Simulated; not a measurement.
# BaPd2As2 (P4/mmm): equation of state, part 3 of 4

Aim: the bulk modulus of BaPd2As2 (P4/mmm) from energies at several volumes around the relaxed one, with shape and atoms relaxed at each.

DFT PBE, scalar-relativistic, plane waves, PAW. The steps go on from the part before.

### Step 4. Volume × 0.960

Contents of input.yaml:

```yaml
crystal:
  lattice:
    - [4.3645560566, 0.0, 0.0]
    - [0.0, 4.3645560566, 0.0]
    - [0.0, 0.0, 5.6985636982]
  atoms:
    - { symbol: Ba, position: [0.0, 0.0, 0.0] }
    - { symbol: As, position: [0.5, 0.5, 0.7347999192] }
    - { symbol: As, position: [0.5, 0.5, 0.2652000808] }
    - { symbol: Pd, position: [0.5, 0.0, 0.5] }
    - { symbol: Pd, position: [0.0, 0.5, 0.5] }
basis:
  ecutwfc: 420
  ecutrho_ratio: 4
kpoints:
  mp_grid: { grid: [10, 10, 8] }
hamiltonian:
  xc: pbe
scf:
  occupations: { method: gaussian, width: 0.05 }
output:
  forces: true
  stress: true
  eigenvalues: true
relax:
  f_tol: 0.01
  max_steps: 40
  cell: { stress_tol: 0.1, fix: [volume] }
```

Run with:

```console
$ dft run input.yaml --threads 2 --pin off --max-ram 5120MiB --backend cpu --events-out ev --progress --plain --runs-dir out
```

Log:

```text
Warning: RAYON_NUM_THREADS=2 ignored (pool sized by the plan → 2); use --threads N
Engine: dft, aarch64-unknown-linux-gnu
Pseudopotentials: kind: paw
Pseudopotential: Ba, paw, valence charge 10, recommended cutoff 420 eV (normal), Ba.paw
Pseudopotential: As, paw, valence charge 15, recommended cutoff 420 eV (normal), As.paw
Pseudopotential: Pd, paw, valence charge 18, recommended cutoff 420 eV (normal), Pd.paw
Functional definition: PBE
  parameter kappa = 0.804
  parameter beta = 0.06672455060314922
  exchange = pbe_x(kappa = kappa, mu = beta*pi^2/3)
  correlation = pbe_c(beta = beta)
Crystal: 5 atoms, lattice volume = 108.554 Å³
Basis set: ecut = 420 eV, 2115 PW (Γ), exchange–correlation on 60×60×80 points (8 copies of the dense FFT grid, shifted against one another)
Bands: 46, of which v1, the nominal top of the filled ones, is band 38 counted from 1 (37 counted from 0)
Symmetry: 16 space group operations
Space group: P4/mmm (ITA 123), of the structure as read, at distance tolerance 4.8e-5 Å
k-points: 105 of 800
Non-local potential: Ba, projectors of the file, l = 0: 3, l = 1: 2, l = 2: 2, l = 3: 2
Non-local potential: As, projectors of the file, l = 0: 2, l = 1: 2, l = 2: 3, l = 3: 1
Non-local potential: Pd, projectors of the file, l = 0: 2, l = 1: 2, l = 2: 2, l = 3: 1
PAW form: soft (Blöchl's): semilocal exchange-correlation on the pseudo side does not see the compensation charge
PAW one-centre angular grid: Ba, 194 points (default); XC on 64 Gauss nodes
PAW one-centre angular grid: As, 590 points (default); XC on 64 Gauss nodes
PAW one-centre angular grid: Pd, 590 points (default); XC on 64 Gauss nodes
Initial density: superposition of atomic densities (neutral atoms: chi_scale 0, normalization atom), corrected by the library's trained network
Initial wavefunctions: pseudopotential atomic-orbital guess
Functional: x = pbe(κ = 0.804, μ = 0.2195149727645171), c = pbe(β = 0.06672455060314922)
SCF iter   1: F=—  HF=-29611.334663 eV  |F-HF|=—  |Δ(HF+E_count)|=         —  Δρ=6.28e-3  dr2=6.96e-2  ethr=1.77e-3  ⟨swp⟩=7.4  Hψ=19766  notcnv=0  defer=45
preconditioner: auto → Kerker (q_TF=auto, 2.571 Å⁻¹)  [metal: Δε(μ)=0.015 eV  Ē_g=8.835 eV  σ=0.050 eV  W_gap=0.17  n_scr=28 (ndim 8)  ℏωp=22.0 eV  f_vac=0.003  D(μ)=3.03/eV (n_scr^D=20)]
SCF iter   2: F=—  HF=-29611.328449 eV  |F-HF|=—  |Δ(HF+E_count)|=   6.21e-3  Δρ=2.98e-3  dr2=1.76e-2  ethr=9.16e-5  ⟨swp⟩=1.8  Hψ=6918  notcnv=0  defer=184
SCF iter   3: F=—  HF=-29611.325061 eV  |F-HF|=—  |Δ(HF+E_count)|=   3.39e-3  Δρ=8.77e-4  dr2=3.77e-3  ethr=2.31e-5  ⟨swp⟩=2.0  Hψ=8148  notcnv=0  defer=184
SCF iter   4: F=—  HF=-29611.324424 eV  |F-HF|=—  |Δ(HF+E_count)|=   6.37e-4  Δρ=4.01e-4  dr2=6.89e-4  ethr=4.96e-6  ⟨swp⟩=2.0  Hψ=5241  notcnv=0  defer=184
SCF iter   5: F=—  HF=-29611.324276 eV  |F-HF|=—  |Δ(HF+E_count)|=   1.48e-4  Δρ=1.34e-4  dr2=3.32e-5  ethr=9.07e-7  ⟨swp⟩=2.3  Hψ=7701  notcnv=0  defer=184
SCF iter   6: F=—  HF=-29611.324283 eV  |F-HF|=—  |Δ(HF+E_count)|=   6.79e-6  Δρ=7.47e-5  dr2=7.77e-6  ethr=4.36e-8  ⟨swp⟩=2.0  Hψ=8181  notcnv=0  defer=188
SCF iter   7: F=—  HF=-29611.324283 eV  |F-HF|=—  |Δ(HF+E_count)|=   1.50e-7  Δρ=2.35e-5  dr2=1.44e-6  ethr=1.02e-8  ⟨swp⟩=2.0  Hψ=7522  notcnv=0  defer=188
SCF iter   8: F=-29611.324283 eV  HF=-29611.324283 eV  |F-HF|=2.13e-8  |Δ(HF+E_count)|=   7.03e-8  Δρ=6.97e-6  dr2=7.39e-8  ethr=1.32e-10  ⟨swp⟩=9.8  Hψ=26818  notcnv=0
SCF 1 converged in 8 iterations: F = -29611.324283 eV  dr2 = 7.39e-8
relax step   1: F+E_penalty+E_count = -29611.32428265 eV  Δ(F+E_penalty+E_count) = +0.000e0 eV  max|allowed force component| = 2.104e-1 eV/Å  Δτ_max = 0.0000 Å  P = +2.606 GPa  Ω = 108.554 Å³  fix = [volume]  reactions: volume +2.606 GPa  (8 SCF iters, dr2 threshold 1.00e-7 eV, accepted)
Initial density: handed on by an earlier stage of this run
Initial wavefunctions: those handed on with the density
iter 1 solved again at ethr=2.11e-6 eV; its pass at ethr=3.10e-3 eV (dr2=1.61e-3 eV) is discarded
SCF iter   1: F=—  HF=-29611.330262 eV  |F-HF|=—  |Δ(HF+E_count)|=         —  Δρ=1.40e-3  dr2=1.51e-3  ethr=2.11e-6  ⟨swp⟩=2.0  Hψ=22041  notcnv=0
preconditioner: auto → Kerker (q_TF=auto, 2.571 Å⁻¹)  [metal: Δε(μ)=0.005 eV  Ē_g=8.762 eV  σ=0.050 eV  W_gap=0.05  n_scr=28 (ndim 8)  ℏωp=22.0 eV  f_vac=0.002  D(μ)=3.12/eV (n_scr^D=20)]
SCF iter   2: F=—  HF=-29611.330065 eV  |F-HF|=—  |Δ(HF+E_count)|=   1.97e-4  Δρ=7.76e-4  dr2=6.30e-4  ethr=1.99e-6  ⟨swp⟩=1.3  Hψ=4875  notcnv=0
SCF iter   3: F=—  HF=-29611.329938 eV  |F-HF|=—  |Δ(HF+E_count)|=   1.27e-4  Δρ=1.47e-4  dr2=8.90e-5  ethr=8.30e-7  ⟨swp⟩=2.1  Hψ=8179  notcnv=0
SCF iter   4: F=—  HF=-29611.329936 eV  |F-HF|=—  |Δ(HF+E_count)|=   2.05e-6  Δρ=8.78e-5  dr2=2.84e-5  ethr=1.17e-7  ⟨swp⟩=2.0  Hψ=8009  notcnv=0
SCF iter   5: F=—  HF=-29611.329929 eV  |F-HF|=—  |Δ(HF+E_count)|=   6.50e-6  Δρ=3.12e-5  dr2=2.79e-6  ethr=3.73e-8  ⟨swp⟩=2.2  Hψ=7219  notcnv=0
SCF iter   6: F=-29611.329929 eV  HF=-29611.329929 eV  |F-HF|=1.67e-7  |Δ(HF+E_count)|=   3.32e-7  Δρ=1.23e-5  dr2=2.72e-7  ethr=6.58e-10  ⟨swp⟩=5.1  Hψ=23466  notcnv=0
SCF 2 converged in 6 iterations: F = -29611.329929 eV  dr2 = 2.72e-7
relax step   2: F+E_penalty+E_count = -29611.32992858 eV  Δ(F+E_penalty+E_count) = -5.646e-3 eV  max|allowed force component| = 8.935e-2 eV/Å  Δτ_max = 0.0184 Å  P = +2.058 GPa  Ω = 108.554 Å³  energy of the carried Pulay correction = -1.807e-17 eV  fix = [volume]  reactions: volume +2.058 GPa  (6 SCF iters, dr2 threshold 5.00e-7 eV, accepted)
Basis set: ecut = 420 eV, 2107 PW (Γ), exchange–correlation on 60×60×80 points (8 copies of the dense FFT grid, shifted against one another)
iter 1 solved again at ethr=2.01e-6 eV; its pass at ethr=3.10e-3 eV (dr2=1.53e-3 eV) is discarded
SCF iter   1: F=—  HF=-29611.332506 eV  |F-HF|=—  |Δ(HF+E_count)|=         —  Δρ=1.46e-3  dr2=1.57e-3  ethr=2.01e-6  ⟨swp⟩=2.1  Hψ=25882  notcnv=0
preconditioner: auto → Kerker (q_TF=auto, 2.571 Å⁻¹)  [metal: Δε(μ)=0.025 eV  Ē_g=8.748 eV  σ=0.050 eV  W_gap=0.27  n_scr=28 (ndim 8)  ℏωp=22.0 eV  f_vac=0.002  D(μ)=2.32/eV (n_scr^D=14)]
SCF iter   2: F=—  HF=-29611.332290 eV  |F-HF|=—  |Δ(HF+E_count)|=   2.16e-4  Δρ=8.10e-4  dr2=6.38e-4  ethr=2.01e-6  ⟨swp⟩=1.0  Hψ=4833  notcnv=0
SCF iter   3: F=—  HF=-29611.332169 eV  |F-HF|=—  |Δ(HF+E_count)|=   1.21e-4  Δρ=1.32e-4  dr2=7.40e-5  ethr=8.40e-7  ⟨swp⟩=2.0  Hψ=6507  notcnv=0
SCF iter   4: F=—  HF=-29611.332174 eV  |F-HF|=—  |Δ(HF+E_count)|=   4.95e-6  Δρ=5.99e-5  dr2=1.57e-5  ethr=9.74e-8  ⟨swp⟩=2.0  Hψ=8208  notcnv=0
SCF iter   5: F=—  HF=-29611.332170 eV  |F-HF|=—  |Δ(HF+E_count)|=   4.60e-6  Δρ=2.47e-5  dr2=2.23e-6  ethr=2.06e-8  ⟨swp⟩=2.0  Hψ=8402  notcnv=0
SCF iter   6: F=-29611.332169 eV  HF=-29611.332169 eV  |F-HF|=1.77e-7  |Δ(HF+E_count)|=   5.18e-7  Δρ=1.11e-5  dr2=2.67e-7  ethr=6.56e-10  ⟨swp⟩=7.3  Hψ=23858  notcnv=0
SCF 3 converged in 6 iterations: F = -29611.332169 eV  dr2 = 2.67e-7
relax step   3: F+E_penalty+E_count = -29611.33216910 eV  Δ(F+E_penalty+E_count) = -2.241e-3 eV  max|allowed force component| = 1.091e-2 eV/Å  Δτ_max = 0.0176 Å  P = +1.584 GPa  Ω = 108.554 Å³  energy of the carried Pulay correction = -3.614e-18 eV  fix = [volume]  reactions: volume +1.584 GPa  (6 SCF iters, dr2 threshold 4.99e-7 eV, accepted)
[... 9 lines left out ...]
relax step   4: F+E_penalty+E_count = -29611.33219548 eV  Δ(F+E_penalty+E_count) = -2.638e-5 eV  max|allowed force component| = 1.617e-3 eV/Å  Δτ_max = 0.0025 Å  P = +1.525 GPa  Ω = 108.554 Å³  energy of the carried Pulay correction = -3.614e-18 eV  fix = [volume]  reactions: volume +1.525 GPa  (6 SCF iters, dr2 threshold 7.43e-9 eV, accepted)
Initial wavefunctions: pseudopotential atomic-orbital guess (no wavefunctions were taken with the density)
iter 1 solved again at ethr=2.22e-6 eV; its pass at ethr=3.10e-3 eV (dr2=1.68e-3 eV) is discarded
SCF iter   1: F=—  HF=-29611.332128 eV  |F-HF|=—  |Δ(HF+E_count)|=         —  Δρ=5.26e-5  dr2=1.21e-7  ethr=2.22e-6  ⟨swp⟩=2.9  Hψ=31123  notcnv=0
eigensolver tolerance schedule: the retry pair's looser diagonalisation over-reported the residual by 13892.80 of it (diagonalisation noise at an unbounded share of the residual, at the tolerance the schedule requests for it); recorded, not acted on — ethr = c·dr2/N_el stays at c = 1.0e-1
preconditioner: auto → Kerker (q_TF=auto, 2.571 Å⁻¹)  [metal: Δε(μ)=0.023 eV  Ē_g=8.747 eV  σ=0.050 eV  W_gap=0.26  n_scr=28 (ndim 8)  ℏωp=22.0 eV  f_vac=0.001  D(μ)=2.28/eV (n_scr^D=14)]
SCF iter   2: F=—  HF=-29611.332163 eV  |F-HF|=—  |Δ(HF+E_count)|=   3.53e-5  Δρ=2.65e-5  dr2=2.86e-8  ethr=1.60e-10  ⟨swp⟩=4.0  Hψ=11843  notcnv=0
SCF iter   3: F=—  HF=-29611.332169 eV  |F-HF|=—  |Δ(HF+E_count)|=   6.00e-6  Δρ=1.67e-6  dr2=1.05e-9  ethr=3.77e-11  ⟨swp⟩=2.0  Hψ=8428  notcnv=0
SCF iter   4: F=—  HF=-29611.332169 eV  |F-HF|=—  |Δ(HF+E_count)|=   1.91e-8  Δρ=4.12e-7  dr2=3.51e-10  ethr=1.38e-12  ⟨swp⟩=2.2  Hψ=7779  notcnv=0
iter 5 did not close the SCF: its close was put off for the readings that it lacked (scf_convergence_deferred on its scf_iter line)
SCF iter   5: F=-29611.332169 eV  HF=-29611.332169 eV  |F-HF|=5.09e-11  |Δ(HF+E_count)|=  1.53e-10  Δρ=1.71e-7  dr2=1.03e-10  ethr=1.00e-12  ⟨swp⟩=2.0  Hψ=7184  notcnv=0
SCF iter   6: F=-29611.332169 eV  HF=-29611.332169 eV  |F-HF|=7.28e-12  |Δ(HF+E_count)|=  1.46e-11  Δρ=9.15e-8  dr2=1.37e-11  ethr=1.00e-12  ⟨swp⟩=3.1  Hψ=17600  notcnv=0
SCF 5 converged in 6 iterations: F = -29611.332169 eV  dr2 = 1.37e-11
relax step   5: F+E_penalty+E_count = -29611.33216914 eV  Δ(F+E_penalty+E_count) = +2.634e-5 eV  max|allowed force component| = 1.639e-3 eV/Å  Δτ_max = 0.0000 Å  P = +1.524 GPa  Ω = 108.554 Å³  fix = [volume]  reactions: volume +1.524 GPa  stress off target by 1.01e-2 GPa on what of the cell is left free  SCF on the basis re-selected at this cell (its energy is not comparable with the rows above)  (6 SCF iters)
basis re-selected at this cell: Δ(F+E_penalty+E_count) = +2.634e-5 eV, ΔP = -0.000 GPa vs the last step (what re-selecting the basis moved, of the pressure what is left beyond the Pulay correction that the steps carried, after the strain that the cell walked since its last selection, with what the two solves' SCF thresholds leave and, on support functions, any second-order correction that the steps lacked; it is no measure of the basis error at this ecutwfc). This SCF's stress stands 1.01e-2 GPa from its target on what of the cell is left free (relax.cell.stress_tol is 1.00e-1 GPa) and its largest allowed force component is 1.64e-3 eV/Å (relax.f_tol is 1.00e-2 eV/Å): within both
SCF converged after 6 iterations
Free energy (F): -29611.332169 eV
Harris-Foulkes:  -29611.332169 eV  (|F-HF|=7.28e-12)
Internal energy: -29611.329317 eV  (E = F + TS)
E sigma→0 (E₀):  -29611.330743 eV
Entropy (-TS):   -0.002852 eV (-0.570 meV/atom)
Fermi energy:    13.083569 eV
--- Per-component energies (eV) ---
  E_band       = -904.948331
  E_kinetic    = 1407.085557
  E_local      = -9683.092178  (includes V_loc(G=0)·N_el)
  E_nonlocal   = -847.686395
  E_hartree    = 4586.975077
  E_xc         = -666.053855
  E_vxc        = -720.411999  (∫ρ·V_xc dr)
  E_paw        = -16399.341499  (= ΣΔE_a)
  E_vpaw       = -234.794066  (= ΣTr[D̂ρ^β])
  E_aug_tail   = 0.000444  (compensation charges beyond the density's cutoff)
  E_ewald      = -8009.216469
  E_smearing   = -0.002852  (= −TS)
  E_closure    = 0.000000  (closes the sum)
  Σ components = -29611.332169   (vs F -29611.332169, Δ=0.00e0)
--- Forces (eV/Å), atoms counted from 1 ---
  atom   1  Ba    -0.00000000    -0.00000000     0.00000000
  atom   2  As     0.00000000     0.00000000    -0.00163893
  atom   3  As     0.00000000     0.00000000     0.00163893
  atom   4  Pd     0.00000000     0.00000000     0.00000000
  atom   5  Pd     0.00000000     0.00000000     0.00000000
  max |Σ_I F_I| component: 2.17e-19 eV/Å
--- Stress (GPa, compression-positive) ---
        1.519372      -0.000000       0.000000
       -0.000000       1.519372       0.000000
        0.000000       0.000000       1.534492
  P = ⅓ Tr σ = 1.5244 GPa (15.244 kbar)
--- Band table (eV; the first three rows and the last of 105) ---
  k-point 0: bands = ["-71.0588", "-71.0520", "-36.9855", "-36.9855", "-36.9135", "-36.9027", "-36.5355", "-36.5355", "-22.6171", "-22.5691", "-22.5691", "-22.5492", "-22.5492", "-22.5478", "-22.4818", "-22.4782", "-22.4779", "-22.4756", "-14.3558", "0.2425", "0.3185", "0.4251", "0.4251", "4.0644", "6.7571", "8.6014", "8.6014", "9.4504", "9.5551", "10.5188", "10.7019", "10.7019", "10.9803", "10.9803", "11.0272", "11.3710", "12.2251", "14.3857", "15.5524", "15.5524", "15.6841", "17.3492", "17.5141", "17.5813", "17.8235", "18.2068"]
  k-point 1: bands = ["-71.0588", "-71.0520", "-36.9855", "-36.9855", "-36.9135", "-36.9027", "-36.5355", "-36.5355", "-22.6148", "-22.5684", "-22.5684", "-22.5501", "-22.5499", "-22.5499", "-22.4817", "-22.4782", "-22.4779", "-22.4757", "-14.3555", "0.0927", "0.4242", "0.4242", "0.5248", "3.7666", "7.1340", "8.6077", "8.6077", "9.4517", "9.6048", "10.5565", "10.6931", "10.6931", "11.0172", "11.0172", "11.0806", "11.3724", "12.2251", "14.2897", "15.3783", "15.3783", "15.5818", "16.8782", "17.3218", "17.6070", "17.7532", "18.4969"]
  k-point 2: bands = ["-71.0588", "-71.0520", "-36.9855", "-36.9855", "-36.9135", "-36.9027", "-36.5355", "-36.5355", "-22.6084", "-22.5665", "-22.5665", "-22.5565", "-22.5518", "-22.5518", "-22.4815", "-22.4784", "-22.4777", "-22.4759", "-14.3549", "-0.0381", "0.4219", "0.4219", "0.8245", "3.1686", "7.9318", "8.6222", "8.6222", "9.4548", "9.7235", "10.6540", "10.7044", "10.7044", "11.0723", "11.0723", "11.2601", "11.3770", "12.2251", "14.0490", "14.9867", "15.0559", "15.0559", "16.2281", "17.2581", "17.2883", "17.5547", "18.1297"]
  k-point 104: bands = ["-71.0554", "-71.0554", "-37.0191", "-36.9505", "-36.9079", "-36.9079", "-36.5683", "-36.5066", "-22.5944", "-22.5703", "-22.5648", "-22.5648", "-22.5553", "-22.5553", "-22.4801", "-22.4786", "-22.4771", "-22.4766", "-14.3112", "0.0973", "0.0973", "0.4404", "1.8238", "2.0980", "7.6561", "7.6561", "9.5592", "9.9332", "10.1177", "10.1177", "10.6481", "10.6677", "10.6677", "11.1578", "11.1578", "11.3920", "12.0198", "12.8513", "12.8513", "14.3453", "14.9577", "18.2821", "19.1757", "19.2122", "19.2122", "19.3975"]
--- Relaxed structure (4 steps of the walk, 4 accepted, 1 SCFs on fresh bases) ---
  F+E_penalty+E_count = -29611.33216914 eV   max|allowed force component| = 1.639e-3 eV/Å   (the final SCF, on the basis selected at the relaxed cell)
  cell:  # Å, volume = 108.5539 Å³
    - [4.385139612659885, -1.7621060481430194e-34, 0.0]
    - [-1.7621060481430194e-34, 4.385139612659885, 0.0]
    - [0.0, 0.0, 5.645191890603999]
  atoms:
    - { symbol: Ba, position: [4.610884366038953e-37, -9.48032299559411e-38, 0.0] }
    - { symbol: As, position: [0.5, 0.5, 0.7415561969760183] }
    - { symbol: As, position: [0.5, 0.5, 0.25844380302398157] }
    - { symbol: Pd, position: [0.5, 5.946748060872661e-37, 0.4999999999999999] }
    - { symbol: Pd, position: [-6.088952905806582e-36, 0.5, 0.4999999999999999] }
```

Run time: 71 s. Hardware: 2 threads of Arm Neoverse V2, shared host; peak memory 0.67 GiB.

Relaxation path:

```csv
step,energy from step 1 (meV/atom),largest force component (eV/Å),pressure (GPa),volume (Å³/atom)
1,0.0,0.210,2.61,21.711
2,-1.1,0.089,2.06,21.711
3,-1.6,0.011,1.58,21.711
4,-1.6,0.002,1.52,21.711
5,-1.6,0.002,1.52,21.711
```

Step 1 is the start. Step 5 repeats the geometry before it on a plane-wave basis chosen anew for the final cell, which leaves the energy as it was.

Result: volume 21.711 Å³/atom, pressure 1.52 GPa, no gap.

(Part 3 of 4 ends here.)
